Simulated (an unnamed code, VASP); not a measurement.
# Cross-check of Si24O47 (V_O) between VASP and the unnamed code, part 2 of 2

Aim: how closely do two programs agree when they are given the same cell, functional and k mesh? The cell is taken from a series of runs on this material, whose earlier steps may have relaxed, scaled, displaced or heated it; both programs get it as it stands.

VASP 6.6.1 and the unnamed code.

So far: Set-up; the unnamed code: single point, PBE0 form with 10 % exact exchange.

**3. VASP: single point, PBE0 form with 10 % exact exchange**

Level of this step: PBE0 form with an exact-exchange share of 0.1, spin-polarised from a ferromagnetic start; plane waves and PAW (Si, O) (VASP).

The same cell, functional and mesh now go to VASP, with its own data sets.

Lines of VASP's logs that name or quote its potential files are left out.

The run reads the wave functions of an earlier VASP run, which isn't shown here.

Input file INCAR:

```
SYSTEM = Si24O47
PREC = Accurate
ENCUT = 520
EDIFF = 1E-06
NELM = 100
ISMEAR = 0
SIGMA = 0.01
LREAL = Auto
ALGO = Normal
LHFCALC = .TRUE.
AEXX = 0.1
GGA = PE
LASPH = .TRUE.
NELECT = 377
NBANDS = 238
ISPIN = 2
MAGMOM = -0 0 0 0.03 0 0 0 -0 0 0 0 0.03 0 0 0 -0 0 0 0 0 0 0 0 0 0.05 0 0 0 0 0.02 -0 0.05 0.04 -0 0 0 0 0 0 0 -0 0 0 0 0.04 0.03 0 0 0 0 0 0 -0 -0 0 0 -0 0 0 0 -0 0 0 0 0 0 0 0 0 0 0
PRECFOCK = Fast
LORBIT = 11
LWAVE = .FALSE.
LCHARG = .FALSE.
ISIF = 2
NUPDOWN = 1
```

Input file POSCAR:

```
Si24O47
1.0
    9.8968274618      0.0000000000      0.0000000000
   -4.9484137309      8.5709039988      0.0000000000
    0.0000000000      0.0000000000     10.8826433342
Si O
24 47
Direct
    0.2639300000      0.2634700000      0.0018100000
    0.9941100000      0.2429400000      0.3342500000
    0.2320600000      0.9982600000      0.1671000000
    0.2621800000      0.2581200000      0.5040700000
    0.9977300000      0.2285300000      0.8342400000
    0.2362000000      0.9915400000      0.6731000000
    0.2659400000      0.7658900000      0.9995300000
    0.9983800000      0.7335800000      0.3332900000
    0.2379200000      0.5027800000      0.1666600000
    0.2695600000      0.7607300000      0.4926000000
    0.9976500000      0.7337900000      0.8370900000
    0.2377400000      0.4897100000      0.6682700000
    0.7702900000      0.2720200000      0.9981300000
    0.4953100000      0.2392200000      0.3334800000
    0.7423200000      0.0056200000      0.1642200000
    0.7566900000      0.2659900000      0.5031200000
    0.5006900000      0.2365500000      0.8354600000
    0.7344100000      0.9990400000      0.6656800000
    0.7666300000      0.7666600000      0.0024800000
    0.5066000000      0.7407500000      0.3282500000
    0.7348100000      0.5017600000      0.1667900000
    0.7670800000      0.7676600000      0.5001800000
    0.5037500000      0.7340200000      0.8313700000
    0.7307000000      0.5025600000      0.6695300000
    0.1277300000      0.2234800000      0.4080400000
    0.2930700000      0.4265900000      0.0597400000
    0.0751700000      0.3710600000      0.2270000000
    0.2021600000      0.1311300000      0.1079500000
    0.3560300000      0.0760000000      0.2801300000
    0.4260000000      0.3095700000      0.4391500000
    0.1336600000      0.2044700000      0.8929800000
    0.0747900000      0.3521400000      0.7177500000
    0.2116500000      0.1276000000      0.6077000000
    0.3692200000      0.0714500000      0.7771500000
    0.4264800000      0.2918700000      0.9435300000
    0.1347300000      0.7066100000      0.3901400000
    0.2972300000      0.9285000000      0.0616300000
    0.0693300000      0.8627600000      0.2244600000
    0.2089400000      0.6357300000      0.1071500000
    0.3695200000      0.5759500000      0.2741800000
    0.4354800000      0.8061100000      0.4323000000
    0.1343900000      0.7063000000      0.8918100000
    0.2892400000      0.9075900000      0.5716500000
    0.0698400000      0.8673400000      0.7309500000
    0.2177700000      0.6074600000      0.5814600000
    0.3732600000      0.5657500000      0.7689500000
    0.4239400000      0.7882600000      0.9351600000
    0.6191400000      0.2038000000      0.4009800000
    0.7965200000      0.4330600000      0.0584000000
    0.5714900000      0.3652900000      0.2240400000
    0.7167400000      0.1416300000      0.1058400000
    0.8705200000      0.0765900000      0.2748000000
    0.9166200000      0.3009300000      0.4361400000
    0.6377200000      0.2114600000      0.8918100000
    0.7883500000      0.4286600000      0.5629100000
    0.5667300000      0.3684000000      0.7276400000
    0.7069000000      0.1349100000      0.6097400000
    0.8613800000      0.0675100000      0.7768900000
    0.9322500000      0.3024400000      0.9344500000
    0.6366000000      0.7099300000      0.3920300000
    0.8009900000      0.9330900000      0.0572000000
    0.5786500000      0.8691300000      0.2194700000
    0.7045500000      0.6360800000      0.1105100000
    0.8627800000      0.5705500000      0.2766600000
    0.9296000000      0.7936500000      0.4428600000
    0.6369100000      0.7076600000      0.8930900000
    0.7982000000      0.9319100000      0.5580000000
    0.5710200000      0.8605900000      0.7210100000
    0.7032700000      0.6366700000      0.6086800000
    0.8628400000      0.5731800000      0.7764100000
    0.9290800000      0.7922600000      0.9465200000
```

Input file KPOINTS:

```
Automatic mesh
0
Gamma
1 1 1
0 0 0
```

Potentials, in the order of the species: Si and O (PBE family, release 64).

Launch:

```console
$ export OMP_NUM_THREADS=3
$ mpirun -np 1 vasp_gam
```

Numbers of over 12 decimals in the logs are rounded to 6 here.

The log of the run:

```text
[banner, memory and clock lines left out]
running    1 mpi-ranks, on    1 nodes
[...]
Offloading initialized ...    1 GPUs detected
[...]
LDA part: xc-table for (Slater+PW92), standard interpolation
 found WAVECAR, reading the header
 POSCAR, INCAR and KPOINTS ok, starting setup
[...]
reading WAVECAR
 the WAVECAR file was read successfully
 initial charge from wavefunction
 entering main loop
       N       E                     dE             d eps       ncg     rms          rms(c)
DAV:   1    -0.626964550779E+03   -0.62696E+03   -0.18432E+00  1120   0.344E+00    0.594E+00
DAV:   2    -0.626969284877E+03   -0.47341E-02   -0.75474E-02  1136   0.618E-01    0.408E+00
DAV:   3    -0.626964141092E+03    0.51438E-02   -0.89856E-03  1136   0.188E-01    0.243E+00
DAV:   4    -0.626963115623E+03    0.10255E-02   -0.13131E-03  1136   0.847E-02    0.138E+00
[...]
DAV:   8    -0.626962668814E+03    0.70242E-05   -0.68500E-06  1136   0.875E-03    0.150E-01
DAV:   9    -0.626962667638E+03    0.11766E-05   -0.26730E-06   808   0.601E-03    0.859E-02
DAV:  10    -0.626962667867E+03   -0.22913E-06   -0.14633E-06   776   0.435E-03
   1 F= -.62696267E+03 E0= -.62696267E+03  d E =-.714231E-33  mag=     1.0000
```

From OUTCAR (step 3):

```text
  Total       -4.5951385     -9.0556628     -6.6450611      1.2530698     -3.5491674      0.2725357
  in kB       -7.9753942    -15.7171500    -11.5332720      2.1748476     -6.1599904      0.4730172
  external PRESSURE =     -11.7419387 kB  Pullay stress =       0.0000000 kB

 POSITION                                       TOTAL-FORCE (eV/Angst)
 -----------------------------------------------------------------------------------
      1.30831      2.25818      0.01970         0.015067      0.019533     -0.003244
      8.63637      2.08222      3.63752         0.016853     -0.001676      0.010163
     -2.64315      8.55599      1.81849        -0.031189     -0.002344      0.007833
      1.31747      2.21232      5.48561         0.002047     -0.162467     -0.065908
      8.74350      1.95871      9.07874         0.008069     -0.031372     -0.006393
     -2.56892      8.49839      7.32511        -0.010133     -0.013302     -0.023541
     -1.15798      6.56437     10.87753         0.027597      0.012698     -0.001234
[...]
-2.16320      6.05629      4.24575        -0.019705      0.045864      0.034027
     -1.65297      7.95808      0.67070        -0.024361     -0.034190      0.035629
     -3.58315      7.39463      2.44272         0.041680      0.010094      0.036690
     -1.07801      5.44878      1.16608         0.043492      0.007521     -0.042578
      0.80704      4.93641      2.98380        -0.012917      0.028345     -0.031534
      0.32090      6.90909      4.70457        -0.007179     -0.061690     -0.034748
[...]
-----------------------------------------------------------------------------------
    total drift:                               -0.001511     -0.006906     -0.026821

  FREE ENERGIE OF THE ION-ELECTRON SYSTEM (eV)
  ---------------------------------------------------
  free  energy   TOTEN  =      -626.9626678668 eV

  energy  without entropy=     -626.9626678668  energy(sigma->0) =     -626.96266787

 magnetization (x)
# of ion       s       p       d       tot
------------------------------------------
    1       -0.000  -0.000   0.000  -0.000
    2        0.000   0.000   0.000   0.000
    3        0.000   0.000   0.000   0.000
    4        0.035   0.065   0.000   0.100
    5        0.000   0.001   0.000   0.001
    6        0.002   0.003   0.000   0.004
    7        0.000  -0.000   0.000   0.000
    8        0.000  -0.000   0.000  -0.000
    9        0.000  -0.000   0.000   0.000
   10        0.001   0.001   0.000   0.002
   11        0.000   0.000   0.000   0.000
   12        0.029   0.053   0.000   0.082
   13        0.000   0.000   0.000   0.000
[...]
--------------------------------------------------
tot          0.098   0.361   0.000   0.459

[... 3 further parts left out ...]
[key lines of the parts left out:]
E-fermi :   0.3083
```

The run ends at a pressure of -1.17 GPa, with forces up to 0.19 eV/Å.

**4. Differences**

Known differences besides the potentials themselves: exact exchange at q = 0 is treated differently, which shows on coarse meshes; VASP keeps PBE cores, the unnamed code makes them for the functional; fixed occupations in the unnamed code, narrow Gaussian smearing in VASP; the cutoff is 420 eV in the unnamed code and 520 eV in VASP (PREC = Accurate, projectors in real space); VASP takes a coarser grid for exact exchange (PRECFOCK = Fast); site moments are counted in spheres of each program's own size. Total energies have different zeros and are not compared.

Compared:

```
                             quantity  unnamed  VASP  difference
total moment, fixed by the input (μB)    1.00  1.00        0.00
                   moment on Si4 (μB)    0.03  0.10       -0.07
                  moment on Si12 (μB)    0.03  0.08       -0.05
                   moment on O32 (μB)    0.05  0.06        0.00
                   moment on O25 (μB)    0.05  0.06        0.00
```

Forces on 7 of the 71 atoms, those with the largest forces and the largest differences (eV/Å; atoms numbered as in POSCAR):

```
atom         unnamed x, y, z            VASP x, y, z
 Si4   0.033, -0.187, -0.094   0.002, -0.162, -0.066
Si12    -0.163, 0.085, 0.108    -0.162, 0.063, 0.076
 O25     0.071, 0.051, 0.094     0.037, 0.065, 0.072
 O32    0.104, 0.084, -0.030    0.100, 0.051, -0.008
 O33    0.008, 0.118, -0.080    0.034, 0.098, -0.062
 O45    0.100, -0.071, 0.042    0.105, -0.033, 0.015
 O46  -0.048, -0.040, -0.117  -0.038, -0.009, -0.105
```

The forces differ by 12 meV/Å r.m.s., which is 33.3 % of the r.m.s. force of 0.037 eV/Å (both taken over all components). The cell carries a charge of +1 e against a uniform background, so its pressure also hangs on how the neutralising background is counted, and in a defect's cell a gap may be the spacing between its levels.

**5. Outcome**

```yaml
r_m_s_force_difference_single_point_pbe0_form_with_10_exact_exchange: 12 meV/Å
```

**Reading.** The r.m.s. force difference is 12 meV/Å (single point, PBE0 form with 10 % exact exchange), at about the 12 meV/Å picked in this series as the mark of a large difference. What causes the difference of the single point, PBE0 form with 10 % exact exchange pair stays open here. How closely two codes agree says nothing of how well the functional describes the real material.

[Lines on the potential files, build, host, timing and source positions are cut from VASP's logs without a mark.]

[Logs are printed without paths, hosts, clocks, repeated set-up lines and the standing remarks that a program may print on its own settings, such as how far it seeks lower states.]

[Hosts, paths, dates, database ids (printed as entryN), source tags and the programs' standing remarks are cut or masked in the printed files.]

[VASP runs that did not converge can be left out without a line of their own.]
